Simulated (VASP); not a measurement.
# TbNi5: single point with PBE

TbNi5:

```xyz
6
Lattice="4.8940 0.0000 0.0000 -2.4470 4.2383 0.0000 0.0000 0.0000 3.9660" Properties=species:S:1:pos:R:3 pbc="T T T"
Tb    0.0000    0.0000    0.0000
Ni    2.4470    1.4128    0.0000
Ni    0.0000    2.8256    0.0000
Ni   -1.2235    2.1192    1.9830
Ni    1.2235    2.1192    1.9830
Ni    2.4470    0.0000    1.9830
```

| Property | Result |
| --- | --- |
| Program | VASP 6.6.1 |
| Task | single point |
| Functional | PBE |
| Potentials or basis | VASP PAW PBE potentials, release 64 (Tb, Ni) |
| Cutoff | 520 eV |
| k mesh | 6 × 6 × 7 |
| Occupations | fermi-dirac, width 0.05 eV |
| Spin | collinear spin, ferromagnetic start |
| Starting moments | [6.0, 1.0, 1.0, 1.0, 1.0, 1.0] μB |
| Further INCAR settings | ALGO = Normal; EDIFF = 1e-07; NBANDS = 48 |

```json
{
  "Pressure": "-1.1 GPa",
  "Band gap on the k mesh": "none (metal or under the smearing width)",
  "Net moment": "7.83 μB per cell",
  "Site moments": "Tb +5.78; Ni +0.38, +0.41 μB",
  "Valence electrons inside the program's atomic spheres": "Tb 16.26; Ni 9.33, 9.31"
}
```

Stress tensor (GPa, compression positive):
```
-1.18  0.00  0.00
 0.00 -1.18  0.00
 0.00  0.00 -0.82
```

Levels at points of the mesh, in eV from the Fermi level:
Spin up:
```tsv
k point	band 35	band 36	band 37	band 38	band 39	band 40	band 41	band 42
(0.00, 0.00, 0.00)	-0.21	-0.21	-0.18	1.23	1.26	1.26	1.56	2.00
(0.50, 0.00, 0.00)	-0.99	-0.95	-0.82	-0.21	0.20	1.51	1.94	2.65
```
Spin down:
| k point | band 28 | band 29 | band 30 | band 31 | band 32 | band 33 |
| --- | --- | --- | --- | --- | --- | --- |
| (0.00, 0.00, 0.00) | -0.27 | -0.06 | -0.06 | 0.31 | 0.34 | 0.34 |
| (0.50, 0.00, 0.00) | -0.62 | -0.57 | -0.56 | 0.08 | 0.12 | 0.16 |

It took 13 min on 1 thread of Intel(R) Xeon(R) Platinum 8488C (Sapphire Rapids) (shared host), peak memory 0.35 GiB.

Caveat: the magnetic or orbital state may not be the lowest; spin-orbit coupling is left out, which moves the levels of the heavy elements; without U or exact exchange the f levels are misplaced, which can close gaps and shift moments and volumes. The state reached can hang on the start; a lower one may exist.
